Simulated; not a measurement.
The system is CsI.

```
Cs I
1.0
     4.56670    0.00000    0.00000
     0.00000    4.56670    0.00000
     0.00000    0.00000    4.56670
Cs I
1 1
Direct
  0.00000 0.00000 0.00000
  0.50000 0.50000 0.50000
```

Base run:

```yaml
Program: an electronic-structure code
Functional: PBE
Potentials_or_basis: all-electron LAPW, scalar-relativistic
Cutoff: 79 eV (chosen from the basis error)
Basis_error_allowed: 0.003 eV/atom
k_mesh: 4 × 4 × 4
Occupations: fermi-dirac, width 0.04 eV
Spin: no spin polarisation
```

Its results: band gap on the k mesh 3.89 eV, indirect (least direct gap 3.97 eV); pressure 0.8 GPa.

The run is repeated on the same cell with these changes: k mesh from 4 × 4 × 4 to 3 × 3 × 3. What comes out?

Band gap on the k mesh 3.97 eV, direct; pressure 0.9 GPa.

Caveats: some runs use coarse meshes; spin-orbit coupling is left out, which moves the levels of the heavy elements.

A k mesh can miss the band edges.

Of two timed runs behind this (PBE single point; inputs of 2 atoms), the shorter took 1.1 s of wall time and the longer 1.6 s, on one thread of Intel Xeon 6975P-C (Granite Rapids). The hosts were shared, and the program was a development build.
